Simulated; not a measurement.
# P2W: relaxation of cell and atoms with LDA

P2W:

```
W P
1.0
     1.58245   -5.57995    0.00000
     1.58245    5.57995    0.00000
     0.00000    0.00000    4.97320
W P
2 4
Cartesian
  1.5824 4.5405 2.4866
  1.5824 -4.5405 0.0000
  1.5824 2.2543 1.4935
  1.5824 -2.2543 3.9801
  1.5824 0.7823 3.0670
  1.5824 -0.7823 0.5804
```

* Program: an electronic-structure code
* Task: relaxation of cell and atoms
* Functional: LDA
* Potentials or basis: built-in PAW
* Cutoff: 420 eV (not typed: the program's choice for these potentials)
* k mesh: 9 × 9 × 6
* Occupations: fermi-dirac, width 0.05 eV
* Spin: no spin polarisation

| Quantity | Value |
| --- | --- |
| Relaxed volume | 14.27 Å³/atom |
| Relaxed cell | a = 5.758 Å, b = 5.758 Å, c = 4.928 Å, α = 90.00°, β = 90.00°, γ = 148.41° |
| Space group after relaxing (to 0.05 Å) | Cmc2_1 (No. 36) |
| Energy gained by relaxing | 6.6 meV/atom |
| Ionic steps | 6 |
| Pressure after relaxing | 0.0 GPa |
| Largest force after relaxing | 0.006 eV/Å |
| Band gap on the k mesh | none (metal or under the smearing width) |

Forces in eV/Å, atoms in the order of the input:
```
W    0.000 -0.001 -0.006
W    0.000  0.001 -0.006
P    0.000 -0.001  0.005
P    0.000  0.001  0.005
P    0.000  0.004  0.002
P    0.000 -0.004  0.002
```

The path:
| step | energy change (eV) | largest force (eV/Å) | volume (Å³) |
| --- | --- | --- | --- |
| 1 | 0.0000 | 0.2418 | 87.83 |
| 2 | -0.0270 | 0.1589 | 84.37 |
| 3 | -0.0404 | 0.0280 | 85.64 |
| 4 | -0.0406 | 0.0116 | 85.61 |
| 5 | -0.0406 | 0.0065 | 85.59 |
| 6 | -0.0399 | 0.0064 | 85.59 |

Final structure:
```xyz
6
Lattice="1.5674 -5.5403 0.0000 1.5674 5.5403 0.0000 0.0000 0.0000 4.9283" Properties=species:S:1:pos:R:3 pbc="T T T"
W     1.5674    4.5071    2.4651
W     1.5674   -4.5071    0.0009
P     1.5674    2.2488    1.4751
P     1.5674   -2.2488    3.9393
P     1.5674    0.7762    3.0433
P     1.5674   -0.7762    0.5791
```

Levels at points of the mesh, in eV from the Fermi level:
| k point | band 20 | band 21 | band 22 | band 23 | band 24 | band 25 | band 26 | band 27 | band 28 | band 29 |
| --- | --- | --- | --- | --- | --- | --- | --- | --- | --- | --- |
| (0.00, 0.00, 0.00) | -2.56 | -2.20 | -1.58 | -1.28 | -0.92 | 0.29 | 1.34 | 1.37 | 2.04 | 2.91 |
| (0.00, 0.00, -0.50) | -2.94 | -1.16 | -1.16 | -0.20 | -0.20 | 0.99 | 0.99 | 2.01 | 2.01 | 3.84 |

Wall time 120 s on 2 threads of AMD EPYC 7R43 64-Core Processor (Zen 3), with other jobs on the host, peak memory 0.53 GiB.

Caveat: the plane-wave basis is chosen anew once the cell has moved, so the energies of steps on either side of that aren't comparable; the PAW data sets come from PBE, with cores solved anew for the run's functional, which leaves a small shift of forces and pressure. The run has no spin-orbit coupling, so splittings on W are missing.
